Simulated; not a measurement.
## Notes on a calculation: NaFeO2-type NaLuS2

**The experiment.** The Crystallography Open Database holds a measured cell of trigonal NaLuS2 (space group R-3m) at 299.9 K (2014, doi:10.1107/S2053229614009607): a, c = 3.891, 19.850 Å, 21.69 Å³/atom.

Method: PBEsol, scalar-relativistic; no spin polarisation; PAW, 420 eV, 10×10×10 k-mesh, Gaussian smearing of 0.05 eV; PAW files: the program's generated set soft_2.

The start was a prototype's sites filled with these elements; the Crystallography Open Database holds the compound in this structure.

The start, 1 % over the database's volume:

```yaml
crystal:
  lattice:
    - [1.90992, 1.10269, 6.93375]
    - [-1.90992, 1.10269, 6.93375]
    - [0.00000, -2.20539, 6.93375]
  atoms:
    - { symbol: Na, position: [0.50000, 0.50000, 0.50000] }
    - { symbol: Lu, position: [0.00000, 0.00000, 0.00000] }
    - { symbol: S, position: [0.26670, 0.26670, 0.26670] }
    - { symbol: S, position: [0.73330, 0.73330, 0.73330] }
```

The steps in volume:

```tsv
run	level	k-mesh	kind	V (Å³/atom)	P (GPa)	E − E(final) (meV/atom)	gap on the mesh (eV)
1	PBEsol	10×10×10	cell and atoms relaxed	21.13	0.0	0.0	2.08
```

Cell and atoms are those of this level's equilibrium.

The final structure (symmetry read at 0.01 Å). Symmetry: R-3m, No. 166, trigonal system. Conventional cell: a = 3.849 Å, b = 3.849 Å, c = 19.765 Å, α = 90.00°, β = 90.00°, γ = 120.00°. Na (site symmetry -3m) is surrounded by 6 S at 2.87 Å. Around Lu (site symmetry -3m) lie 6 S at 2.67 Å. S (site symmetry 3m) has 3 Lu at 2.67 Å and 3 Na at 2.87 Å as nearest neighbours. (Neighbours are counted to 15 % beyond the shortest distance.)

At the final geometry the gap, band path included, is 2.08 eV. The equation of state gives B0 = 50 GPa and B0′ = 4.5. Against the elements' standard states, run alike and uncorrected, the formation energy is -1.85 eV/atom. The runs in the table took roughly 3 core-minutes.

**Reading the result.**

Within 0.6 eV of the edges the projected states are 93 % S 3p at the top of the valence band and 79 % Lu 5d at the bottom of the conduction band. Crossing the gap moves an electron from the anion's filled p shell to the metal's empty orbitals, as in polar semiconductors.

**Comparison.** The computed cell (3.849, 19.765 Å, 21.13 Å³/atom) differs from the database's by −2.6 % in volume, about −0.9 % in length. PBEsol was built to cure PBE's overestimate of volumes, and the static lattice lacks thermal expansion.

Kohn–Sham gaps of semilocal functionals lie under measured ones, often by a third or more. For elements this heavy, spin–orbit coupling would shift levels and gaps; it isn't included here.
